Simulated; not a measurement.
**La2NiO4**

Computed with an electronic-structure code (plane waves, PAW, 500 eV cutoff): r²SCAN, scalar-relativistic, collinear spin, Γ-centred 10×10×10 mesh, 0.05 eV Gaussian smearing; PAW files: the program's generated set soft_2.

```
CELL_PARAMETERS angstrom
-1.94276 1.94276 6.24892
1.94276 -1.94276 6.24892
1.94276 1.94276 -6.24892
ATOMIC_POSITIONS crystal
La 0.36377 0.36377 0.00000
La 0.63623 0.63623 0.00000
Ni 0.00000 0.00000 0.00000
O 0.50000 0.00000 0.50000
O 0.00000 0.50000 0.50000
O 0.17720 0.17720 0.00000
O 0.82280 0.82280 0.00000
```

The chain of runs began from a cell as deposited in COD, expanded in volume.

Magnetic state: ferromagnetic, site spin moments Ni 1.61; O 0.10, 0.07 μB.

The cell is relaxed to zero pressure at this level.

The cell has space group I4/mmm (read at 0.01 Å). In it the stress is 0.05, 0.05, 0.06, 0.00, 0.00, 0.00 GPa and the largest force component 0.000 eV/Å. Each change below starts from this cell, without further relaxation. Stress is in GPa, positive in compression, in the order xx, yy, zz, yz, xz, xy; energies are counted from the cell above and are free energies with the smearing's entropy, which match forces and stress in a metal.

Q: What happens when atom 5 (O) is moved by 0.20 Å along x?

A: The energy changes by 455.3 meV per cell, and the force on it along the shift is -4.891 eV/Å (−F/u = 24.46 eV/Å²). Stress: 5.75, 0.03, 0.34, 0.00, 0.00, 0.00. Spin moments: Ni 1.52; O 0.10, 0.09, 0.07 μB.
```tsv
atom	Fx (eV/Å)	Fy	Fz
La1	0.078	0.000	-0.064
La2	0.078	0.000	0.064
Ni3	3.761	0.000	0.000
O4	0.632	0.000	0.000
O5	-4.891	0.000	0.000
O6	0.171	0.000	0.025
O7	0.171	0.000	-0.025
```
In a harmonic crystal the energy would rise by −½F·u = ½ × 24.46 × 0.20² eV = 489.1 meV, close to the run's value; the rest is anharmonic or numerical.

Q: A single strain component, atoms carried along, gave the stress -1.71, -7.70, -3.14, 0.00, 0.00, 0.00. Which component, and about how large?

A: An engineering strain of 3 % in yy; the energy changes by 70.5 meV per cell.

These numbers lack spin–orbit coupling. The run wasn't fully tested for a lower electronic state. Site moments are of spin, integrated over atomic spheres. Compounds of this kind are often insulators, Mott or charge-transfer ones with an open 3d shell, so the metal found may come from the functional, which lacks a U or exact exchange, or from the structure. Only parallel moments were tried, so the real magnetic order may be another.

Run times: 3 timed runs behind this (inputs of 7 atoms) took 96 s to 2.1 min of wall time each, on 4 threads of Arm Neoverse V2. Launch command: `dft run input.yaml --threads 4 --pin off --max-ram 8192MiB --backend cpu --events-out ev --progress --plain --runs-dir out`. The hosts were shared, and the program was a development build.
